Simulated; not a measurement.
# Ti3AlC2: relaxation step by step

The cell of Ti3AlC2 is invented: random cell by space group and Wyckoff sites (I4/mmm, No. 139). Its size is a rough estimate.

```
CELL_PARAMETERS angstrom
-2.47085 2.47085 4.22886
2.47085 -2.47085 4.22886
2.47085 2.47085 -4.22886
ATOMIC_POSITIONS crystal
Ti 0.50000 0.00000 0.50000
Ti 0.00000 0.50000 0.50000
Ti 0.50000 0.50000 0.00000
Al 0.00000 0.00000 0.00000
C 0.32262 0.32262 0.00000
C 0.67738 0.67738 0.00000
```

Theory: DFT PBE, scalar-relativistic, plane waves, PAW. Cutoff 420 eV, Gaussian smearing, Γ-centred meshes. Cell and atoms relax first on a coarse mesh and then on a finer one. In between, the cell is made exact in the group found at 0.06 Å. In metals the finer mesh still leaves noise of several meV/atom or more. The steps can't lower the symmetry of their start. No spin polarisation.

Steps on the 6×6×6 mesh (6 atoms, 8 steps). The free energy counts from the last step; the plane-wave basis is renewed at times, which shifts energy and pressure.

```csv
step,ΔF (meV/atom),V (Å³/atom),P (GPa),largest force component (eV/Å)
1,1044.8,17.21,21.28,11.895
2,649.6,17.15,13.23,9.209
3,226.2,17.31,3.54,4.565
4,28.3,16.87,1.65,1.892
5,54.1,16.57,6.13,2.197
6,1.9,17.18,-0.55,0.100
7,0.7,17.17,-0.01,0.022
8,0.0,17.17,0.01,0.021
```

The relaxed structure, after a last relaxation on the converged mesh:

```yaml
crystal:
  lattice:
    - [-2.58851, 2.58851, 3.84280]
    - [2.58851, -2.58851, 3.84280]
    - [2.58851, 2.58851, -3.84280]
  atoms:
    - { symbol: Ti, position: [0.50000, 0.00000, 0.50000] }
    - { symbol: Ti, position: [0.00000, 0.50000, 0.50000] }
    - { symbol: Ti, position: [0.50000, 0.50000, 0.00000] }
    - { symbol: Al, position: [0.00000, 0.00000, 0.00000] }
    - { symbol: C, position: [0.24620, 0.24620, 0.00000] }
    - { symbol: C, position: [0.75380, 0.75380, 0.00000] }
```

The symmetry stays I4/mmm (No. 139). The volume per atom stays near 17.2 Å³. The shortest distance goes from 1.50 Å (Ti–C) to 1.89 Å (Al–C). The ratio c/a of the conventional cell changes by a factor of 0.87. The energy falls by about 1.0 eV/atom (the start's value is from the coarse mesh). Ti on a site of symmetry mmm is surrounded by 2 Al at 2.59 Å and 2 Ti at 2.59 Å; Al has 2 C at 1.89 Å and 4 Ti at 2.59 Å; around C lie 1 Al at 1.89 Å and 1 Ti at 1.95 Å; 1 more site not described.

```
Volume per atom                             : 17.17 Å³
Density                                     : 3.14 g/cm³
Energy over the elements                    : +1.51 eV/atom
Gap on the 10×10×10 mesh of the 6-atom cell : 0 eV (a metal)
```

The zero of energy is the elements' standard structures at the same level; no fitted shifts are applied.

The last run used Gaussian smearing of 0.10 eV. The cell is a metal run without spin; a magnetic state may lie lower. The reference form of C is held partly by dispersion forces, which this level lacks. A structure relaxed within its symmetry needn't be a true minimum. In all, the 3 runs took 2.2 min on 1 thread of Arm Neoverse V2, on a shared host. Another cell of Ti3AlC2 relaxed alike, in P6_3/mmc (a cell as deposited in COD), lies 2.28 eV/atom lower, so this cell isn't the stable form at this level.
